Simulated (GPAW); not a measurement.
Cu3Au (Auricupride):

```
Au Cu
1.0
     3.74000    0.00000    0.00000
     0.00000    3.74000    0.00000
     0.00000    0.00000    3.74000
Au Cu
1 3
Direct
  0.00000 0.00000 0.00000
  0.50000 0.50000 0.00000
  0.50000 0.00000 0.50000
  0.00000 0.50000 0.50000
```

| Quantity | Value |
| --- | --- |
| Program | GPAW 26.7.0 |
| Task | relaxation of cell and atoms |
| Functional | revPBE |
| Dispersion | D3(BJ) |
| Potentials or basis | the program's PAW data sets (release 1.2.1) made for this functional |
| Cutoff | 600 eV |
| Basis | pw |
| k mesh | 7 × 7 × 7 |
| Occupations | fermi-dirac, width 0.05 eV |
| Spin | no spin polarisation |

At the start: pressure -4.5 GPa; volume 13.08 Å³/atom.

Q: Where does the relaxation end?

A: Over 3 steps the energy falls by 4.6 meV/atom and the volume is 12.71 Å³/atom (-2.8 %); space group Pm-3m (No. 221, to 0.05 Å).

Step by step:
```
step  energy change (eV)  largest force (eV/Å)  pressure (GPa)  volume (Å³)
   1              0.0000                0.0000           -4.49        52.31
   2             -0.0051                0.0000           -3.89        52.11
   3             -0.0185                0.0000            0.18        50.82
```

Final structure:
```xyz
4
Lattice="3.7041 0.0000 0.0000 0.0000 3.7041 0.0000 0.0000 0.0000 3.7041" Properties=species:S:1:pos:R:3 pbc="T T T"
Au    0.0000    0.0000    0.0000
Cu    1.8521    1.8521    0.0000
Cu    1.8521    0.0000    1.8521
Cu    0.0000    1.8521    1.8521
```

Caveat: with these Cu and Au data sets, volumes or pressures lay over 1.5 % or 2 GPa off other programs in two to four cells of ten; the real-space grid changes only in steps as the cell moves; pairwise dispersion overbinds metals, which lowers pressure and volume.

Run time: the revPBE+D3(BJ) cell relaxation behind this (4 atoms in its input) took 83 s on one thread of Arm Neoverse V2. The host was shared, so the time is rough.
